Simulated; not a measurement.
# PtRh under changes of volume

One of the cells (14.557 Å³/atom); the others are scaled copies at fixed shape and fractional positions:

```
Pt Rh
1.0
     1.37026    0.79112    4.47624
    -1.37026    0.79112    4.47624
     0.00000   -1.58224    4.47624
Pt Rh
1 1
Direct
  0.00000 0.00000 0.00000
  0.50000 0.50000 0.50000
```

The cell comes from a database or a generator and needn't be the stable form of this composition.

* Program: an electronic-structure code
* Functional: PBE
* Potentials or basis: all-electron LAPW, scalar-relativistic
* Cutoff: 299 eV (chosen from the basis error)
* Basis error allowed: 0.0005 eV/atom
* k mesh: 11 × 11 × 11
* Occupations: fermi-dirac, width 0.05 eV
* Spin: no spin polarisation

```csv
volume (Å³/atom),energy over the lowest point (meV/atom),pressure (GPa)
13.684,?,?
13.975,45.44,18.0
14.266,19.23,11.3
14.557,4.53,5.3
14.848,0.00,0.1
15.140,4.46,-4.6
15.431,16.87,-8.7
```

What does the run at 13.684 Å³/atom give?

Energy over the lowest point 84.66 meV/atom; pressure 25.6 GPa.

Worked out: A Birch-Murnaghan fit of order 3 (a polynomial in V^(-2/3)) to the other rows has its minimum at 14.84 Å³/atom with B0 = V·E''(V) = 252 GPa and B' = 5.3 at fixed shape and positions, which overstates the stiffness. It gives 84.67 meV/atom at 13.684 Å³/atom, against the run's 84.66, and -dE/dV = 25.5 GPa, against 25.6.

Energies are extrapolated to zero smearing.

Cost: 7 timed runs behind this (PBE single point; inputs of 2 atoms) took 77 to 89 s of wall time each (median 79 s), on one thread of Arm Neoverse V1. Launch command: `dft run input.yaml --threads 1 --pin off --max-ram 3072MiB --backend cpu --events-out ev --progress --plain --runs-dir out`. The hosts were shared with other jobs. The program was a development build.
